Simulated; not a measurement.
**Sc2C: the crystal squeezed far**

The task here is to estimate one member of a computed series from the others.

Computed with an electronic-structure code (DFT PBE, with the methods named in each step, unless a step's input says otherwise).

1 further run of the same task is left out (it didn't finish).

## The system as given

Symmetry: P-3m1, No. 164, trigonal system. The conventional cell has a = 3.325 Å, b = 3.325 Å, c = 5.675 Å, α = 90.00°, β = 90.00°, γ = 120.00°. Sc (site symmetry 3m) is surrounded by 3 C at 2.28 Å. C (site symmetry -3m) is surrounded by 6 Sc at 2.28 Å.

Coordinates:

```
CELL_PARAMETERS angstrom
3.32534 0.00000 0.00000
-1.66267 2.87983 0.00000
0.00000 0.00000 5.67538
ATOMIC_POSITIONS crystal
Sc 0.66667 0.33333 0.71635
Sc 0.33333 0.66667 0.28365
C 0.00000 0.00000 0.50000
```

Whether this phase is the stable one at these pressures isn't tested.

Atoms are numbered in the order of the input: Sc1, Sc2, C3.

Set-up of the first run:

Contents of input.yaml:

```yaml
crystal:
  lattice:
    - [3.325337285, 0.0, 0.0]
    - [-1.6626686425, 2.879826565, 0.0]
    - [0.0, 0.0, 5.675381992]
  atoms:
    - { symbol: Sc, position: [0.6666666667, 0.3333333333, 0.716347689] }
    - { symbol: Sc, position: [0.3333333333, 0.6666666667, 0.283652311] }
    - { symbol: C, position: [0.0, 0.0, 0.5] }
kpoints:
  mp_grid: { grid: [12, 12, 7] }
  band_path:
    path:
      - [0.0, 0.0, 0.0]
      - [0.5, 0.0, 0.0]
      - [0.3333333333, 0.3333333333, 0.0]
      - [0.0, 0.0, 0.0]
      - [0.0, 0.0, 0.5]
      - [0.5, 0.0, 0.5]
      - [0.3333333333, 0.3333333333, 0.5]
      - [0.0, 0.0, 0.5]
      - [0.5, 0.0, 0.5]
    npoints: 14
scf:
  occupations: { method: fermi_dirac, width: 0.05 }
hamiltonian:
  xc: pbe
  pseudopotentials: { kind: all_electron, lapw: { basis_error: 0.001 } }
output:
  forces: true
  stress: true
  eigenvalues: true
  populations: true
```

Run with:

```bash
dft run input.yaml --threads 1 --pin off --max-ram 3072MiB --backend cpu --events-out ev --progress --plain --runs-dir out
```

Among the steps run: The reference volume, LAPW; Volume scaled by 1, crystal datasets; Volume scaled by 0.65, LAPW; Volume scaled by 0.5, LAPW; Volume scaled by 0.4, LAPW; Volume scaled by 0.4, norm-conserving.

One of the session's tables, all rows but one given; the rest of the session is left out.

```
          method  volume over the first  volume (Å³/atom)  pressure (GPa)  largest force (eV/Å)
            LAPW                      1            18.117           -0.08                 0.009
            LAPW                   0.65            11.776           40.49                 0.000
            LAPW                    0.5             9.058          113.70                 0.000
            LAPW                    0.4             7.247          259.79                 0.060
             PAW                      1            18.117           -0.12                 0.005
             PAW                   0.65                 ?               ?                     ?
             PAW                    0.5             9.058          113.75                 0.002
             PAW                    0.4             7.247          259.33                 0.000
crystal datasets                      1            18.117           -0.08                 0.009
 norm-conserving                    0.4             7.247          258.97                 0.046
```

**Question.** Estimate the row for PAW, 0.65.

**Answer.** volume (Å³/atom): 11.776; pressure (GPa): 40.50; largest force (eV/Å): 0.005.

Caveats from the session: Rows by PAW come from runs of the same series that aren't printed here. Warnings in the runs' records: crystal datasets made.

Cost: 14 timed runs behind this (inputs of 3 atoms) took 2.8 to 26 s of wall time each (median 16 s), on one thread of Intel Xeon 6975P-C (Granite Rapids). The hosts were shared, so the times are rough. The program was a development build.
